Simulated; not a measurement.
# A vibration from a frozen displacement in BAs

All numbers below come from DFT PBE, scalar-relativistic, plane waves, PAW. The runs took a 420 eV cutoff, a Γ-centred 10×10×10 mesh and Gaussian smearing (0.05 eV). No spin polarisation. Energies are free energies at this smearing, counted from the undisturbed cell; pressure is positive in compression.

Zero of the scan (relaxed at this level):

```
CELL_PARAMETERS angstrom
0.00000 2.40441 2.40441
2.40441 0.00000 2.40441
2.40441 2.40441 0.00000
ATOMIC_POSITIONS crystal
B 0.00000 0.00000 0.00000
As 0.75000 0.75000 0.75000
```

Every B atom is moved by x along the Cartesian unit vector (0.000, 0.000, 1.000); the cell and all other atoms stay fixed. The cell's volume is 27.80 Å³; the moved atoms weigh 10.810 u together and the others 74.922 u. Some rows repeat others by symmetry and weren't run.

| x (Å) | ΔE (meV/cell) | total force on the moved atoms along the move (eV/Å) | pressure (GPa) |
| --- | --- | --- | --- |
| -0.3000 | 672.62 | 4.2062 | 5.3236 |
| -0.2625 | 522.79 | 3.7722 | 4.1198 |
| -0.2250 | 389.64 | 3.3275 | 3.0518 |
| -0.1875 | 273.94 | 2.8497 | 2.1507 |
| -0.1500 | 177.02 | 2.3154 | 1.3964 |
| -0.1125 | 100.21 | 1.7686 | 0.8108 |
| -0.0750 | 44.71 | 1.1886 | 0.3832 |
| -0.0375 | 11.21 | 0.5971 | 0.1249 |
| 0.0000 | 0.00 | 0.0000 | 0.0387 |
| 0.0375 | 11.21 | -0.5971 | 0.1249 |
| 0.0750 | 44.71 | -1.1886 | 0.3832 |
| 0.1125 | 100.21 | -1.7686 | 0.8108 |
| 0.1500 | 177.02 | -2.3154 | 1.3964 |
| 0.1875 | 273.94 | -2.8497 | 2.1507 |
| 0.2250 | 389.64 | -3.3275 | 3.0518 |
| 0.2625 | 522.79 | -3.7722 | 4.1198 |
| 0.3000 | 672.62 | -4.2062 | 5.3236 |

Task: What frequency belongs to this motion?

Result: The force constant is k = −dF/dx = 15.923 eV/Å², from the parabola through x = -0.0375, 0 and 0.0375. In every cell the moved atoms swing against the rest, so the mass is μ = m₁m₂/(m₁ + m₂) = 9.447 u, and ν̃ = 521.5 cm⁻¹ × √(|k|/μ) = 677 cm⁻¹. To first order in x, and within 1 %, the force on every atom lies along the move and, within each of the two groups, in proportion to the atom's mass, so this is itself a mode at the zone centre of this cell, taken without macroscopic field (the transverse frequency in a polar insulator).

Task: How far does the harmonic law reach?

Result: At x = -0.300 Å, kx²/2 = 716.52 meV against the computed 672.62 meV (-6.1 %): the well is still close to harmonic there.

Task: The pressure changes with x². What does that say about the frequency under compression?

Result: With E = k(V)x²/2, k ∝ V^(−2γ) and x scaling with the cell as V^(1/3), P − P0 = −∂E/∂V = (2γ − 2/3) ΔE/V. At x = 0.0750 Å, V(P − P0) = 27.80 × 0.34458 / 160.2 eV = 59.79 meV and ΔE = 44.71 meV, so γ = 1/3 + V(P − P0)/(2ΔE) = 1.00. This is the Grüneisen parameter of the motion under uniform scaling of the cell: shrinking the cell evenly by 1 % in volume raises the frequency by about 1.00 %.

The gap closes along the scan, which can put kinks into the curve.

The stiff restoring force reflects the strong, directional covalent B–As bonds, and the high frequency also owes much to the light boron. Because arsenic is so much heavier, the reduced mass of 9.447 u lies close to that of boron, which therefore carries most of the motion. The computed 677 cm⁻¹ falls somewhat below the measured Raman line of BAs, probably because PBE makes the bonds slightly too long and thus too soft. As the two elements are close in electronegativity and the bond is only weakly polar, the longitudinal mode should lie close to this transverse one.

The symmetry of the well doesn't mean that the bonds themselves are harmonic. In the zinc-blende structure the cubic term vanishes for a displacement along a cube axis, since two bonds shorten while two lengthen, whereas it is allowed along a bond. The positive Grüneisen parameter does reveal anharmonicity, as the bonds stiffen under compression. The scan therefore can't settle how strongly this mode scatters other phonons, which matters for the material's well-known high thermal conductivity.

Cost: 9 of the runs behind this (PBE single point; inputs of 2 atoms) needed 1.1 to 3.4 s of wall time each (median 2.6 s), on one thread of Intel Xeon 6975P-C (Granite Rapids). Launch command: `dft run input.yaml --threads 1 --pin off --max-ram 2560MiB --backend cpu --events-out ev --progress --plain --runs-dir out`. The hosts were shared with other jobs. The program was a development build.
